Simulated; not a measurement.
Calculated ⁴⁵Sc NMR of the central transition for Sr₆YScB₆O₁₈

Cell: a structure deposited in the COD, its atoms then relaxed with PBE in this cell.

Space group R-3:H (No. 148); a = 12.2840, c = 9.2680 Å, γ = 120.00°.

| site | Wyckoff | site symmetry | x | y | z |
| --- | --- | --- | --- | --- | --- |
| Sr | 18f | 1 | 0.8023 | 0.7096 | 0.3570 |
| Y | 3a | -3. | 0.0000 | 0.0000 | 0.0000 |
| Sc | 3b | -3. | 0.0000 | 0.0000 | 0.5000 |
| B | 18f | 1 | 0.1971 | 0.0564 | 0.7615 |
| O15 | 18f | 1 | 0.5958 | 0.6669 | 0.4758 |
| O21 | 18f | 1 | 0.1644 | 0.0499 | 0.6165 |
| O27 | 18f | 1 | 0.4984 | 0.7921 | 0.5208 |

One atom of each set is listed; the run and its k-mesh use a cell of 32 atoms with edges of 7.74, 7.74, 7.74 Å.

Method: Kohn–Sham DFT, PBE, plane waves and PAW, scalar-relativistic, 420 eV cutoff, Γ-centred 3×3×3 k-points, Fermi–Dirac smearing 0.02 eV.

⁴⁵Sc has I = 7/2 and Q = -220.0 mb (Pyykkö 2018); at 14.1 T its Larmor frequency is ν₀ = 146.1 MHz. Only the quadrupole interaction is simulated: positions count from each site's isotropic chemical shift, and J coupling is left out, as are shift anisotropy and dipolar coupling, which fast spinning averages.

Problem. Simulate the second-order pattern (fast magic-angle spinning, Gaussian broadening 0.2 kHz) of site Sc (6 O at 2.09 Å).

Solution. The calculation gives C_Q = -9.86 MHz and η = 0.00, so ν_Q = 0.704 MHz and the centre of gravity lies at -11.6 ppm (-1.70 kHz).

(offset (kHz), height): (-4.410, 0), (-4.280, 2), (-4.150, 5), (-4.020, 5), (-3.890, 6), (-3.760, 6), (-3.631, 6), (-3.501, 6), (-3.371, 6), (-3.241, 6), (-3.111, 7), (-2.981, 7), (-2.851, 10), (-2.722, 42), (-2.592, 81), (-2.462, 66), (-2.332, 51), (-2.202, 45), (-2.072, 42), (-1.942, 40), (-1.813, 40), (-1.683, 39), (-1.553, 40), (-1.423, 41), (-1.293, 43), (-1.163, 47), (-1.033, 52), (-0.904, 62), (-0.774, 87), (-0.644, 100), (-0.514, 37), (-0.384, 3)

An axis of threefold or higher order runs through Sc, so V_zz lies along it and η is zero.

The relaxation (7 steps) took 2.2 min of wall time (2.2 min of CPU time) and 0.88 GiB at its peak, on 1 thread of Arm Neoverse V2 (aarch64; 8 cores open to the job, memory cap 3.0 GiB, no GPU), a shared host with a load of 0.4 a core.
